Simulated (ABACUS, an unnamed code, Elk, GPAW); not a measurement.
# PbS: energy against volume and a worked fit

Space group Fm-3m (No. 225). a = 5.931 Å, b = 5.931 Å, c = 5.931 Å, α = 90.00°, β = 90.00°, γ = 90.00°
| atom | site | symmetry | x | y | z |
| --- | --- | --- | --- | --- | --- |
| Pb | 4a | m-3m | 0.0000 | 0.0000 | 0.0000 |
| S | 4b | m-3m | 0.5000 | 0.0000 | 0.0000 |

The cell was scaled at fixed shape and fractions and run with the unnamed code, unnamed-code PAW (earlier soft set), cutoff 420 eV; PBE, k mesh 8 × 8 × 8 on the cell of 2 atoms, fermi-dirac occupations of 0.05 eV, no spin polarisation, no spin-orbit coupling. Energies are those that the program minimises, any entropy of the smearing included.

```tsv
V (Å³/atom)	energy over the lowest row (meV/atom)
24.5206	48.88
25.0423	30.12
25.5641	?
26.0858	6.95
26.6075	1.64
27.1292	0.00
27.6509	1.66
```

Problem. Fit the third-order Birch-Murnaghan form, give V0, B0 and B′, and predict the energy left open.

Solution. With y = (V0/V)^(2/3), E = E0 + (9 V0 B0/16) [(y - 1)³ B′ + (y - 1)² (6 - 4y)]. Least squares through the rows shown give V0 = 27.1192 Å³/atom, E0 = 0.00 meV, B0 = 52.95 GPa (1 eV/Å³ = 160.218 GPa) and B′ = 4.14, with a largest miss of 0.01 meV. At V = 25.5641 the form with these constants gives 16.30 meV; the run gave 16.29 meV an atom. Other set-ups at this level, from all their volumes (Å³/atom, GPa): ABACUS, PseudoDojo NC SR 0.4.1 PBE standard, plane waves: V0 27.125, B0 53.04; Elk, all-electron APW+lo, large basis: V0 27.140, B0 52.98; GPAW, GPAW PAW data sets (gpaw-data 1.2.1): V0 27.030, B0 53.07; the unnamed code, all-electron LAPW, scalar-relativistic: V0 27.121, B0 52.96. Measured volume: 26.15 Å³/atom at 300 K (a printed reference work), so the fit lies +3.7 % from it. The runs are for a static lattice.

Wall-clock times with 2 atoms in the input: PBE equation of state in the unnamed code (2 runs), 7.6 to 63 s each on one thread. The times give a sense of scale. The hosts were shared, and the unnamed code was a development build.
